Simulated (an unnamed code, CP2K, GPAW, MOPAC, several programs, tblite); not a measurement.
## What each method gives for LiAsF6 (R-3)

LiAsF6 (R-3) from a database structure, relaxed with r2SCAN in the unnamed code, was computed with several methods. Space group R-3 (No. 148), trigonal; a = 4.944 Å, c = 13.071 Å in the conventional setting, 11.53 Å³ an atom. Li has 6 F at 2.02 Å; As has 6 F at 1.74 Å; F has 1 As at 1.74 Å and 1 Li at 2.02 Å. No spin polarisation and no zero-point or thermal motion.

```cif
data_structure
_symmetry_space_group_name_H-M 'R-3:H'
_symmetry_Int_Tables_number 148
_cell_length_a 4.9438
_cell_length_b 4.9438
_cell_length_c 13.0713
_cell_angle_alpha 90.000
_cell_angle_beta 90.000
_cell_angle_gamma 120.000
_cell_volume 276.67
loop_
_atom_site_label
_atom_site_type_symbol
_atom_site_symmetry_multiplicity
_atom_site_Wyckoff_symbol
_atom_site_fract_x
_atom_site_fract_y
_atom_site_fract_z
_atom_site_occupancy
Li1 Li 3 b 0.33333 0.66667 0.16667 1
As1 As 3 a 0.00000 0.00000 0.00000 1
F1 F 18 f 0.69552 0.96103 0.07680 1
```

Gaps and times are for a single point on this cell; volume and bulk modulus come from each method's own relaxation or energy curve at fixed shape, which is too stiff where a cell has free coordinates or axes. Times are rough, from shared hosts (AMD EPYC 9R45 96-Core Processor), and each method has its own mesh and cell size. A double dagger marks a value from a curve with shape and coordinates held. PM6 (MOPAC), PM7 (MOPAC), GFN1-xTB (tblite), GFN2-xTB (tblite) treat a cluster of cells at its zone centre, which samples few k points: where these miss a band edge, the gap comes out too large for that reason alone. Gaps from k meshes are read at a limited set of points (mesh, symmetry points, PBE's band edges), so each method's own least gap may be somewhat smaller. xTB and the PM methods were fitted mostly to molecules, and can miss a solid's gap by electronvolts. Minimal bases can be far off for gaps. GLLB-SC's gap includes the derivative discontinuity. d marks a direct gap, i an indirect one (no mark: not told apart), a dash a value that wasn't computed or didn't pass its checks.

| method | kind | gap (eV) | own volume (Å³/atom) | bulk modulus (GPa) | atoms computed | processor time |
| --- | --- | --- | --- | --- | --- | --- |
| light PBE (260 eV, its own mesh) | light plane-wave | 5.67 i | – | – | 8 | 0.56 s |
| PBE | semilocal | 5.87 i | 13.07 | 94‡ | 8 | 2.5 s |
| PM6 (MOPAC) | semi-empirical | 11.34 | – | – | 96 | – |
| GFN1-xTB (tblite) | tight binding | 4.82 | 11.70‡ | 64‡ | 96 | – |
| PM7 (MOPAC) | semi-empirical | 10.53 | 10.53‡ | 131‡ | 96 | – |
| r2SCAN | semilocal | 6.73 i | 11.53 | 123‡ | 8 | 5.9 s |
| GFN2-xTB (tblite) | tight binding | 9.97 | 10.75‡ | 74‡ | 96 | – |
| PBE/SZV (CP2K) | small basis | 4.61 i | – | – | 8 | – |
| GLLB-SC (GPAW) | model potential | 9.63 | – | – | 8 | – |
| PBE/DZVP (CP2K) | small basis | 5.56 i | 12.55‡ | 91‡ | 8 | – |

Against r2SCAN (6.73 eV) the nearest gap at the points sampled is that of PBE (-0.87 eV) and the farthest that of PM6 (MOPAC) (+4.60 eV). r2SCAN is only a yardstick of convenience: semilocal gaps usually lie below measured ones, which GLLB-SC and hybrids aim to mend.

Volumes against r2SCAN's: PBE +13.3 %.

The runs are scalar-relativistic, without spin-orbit coupling.
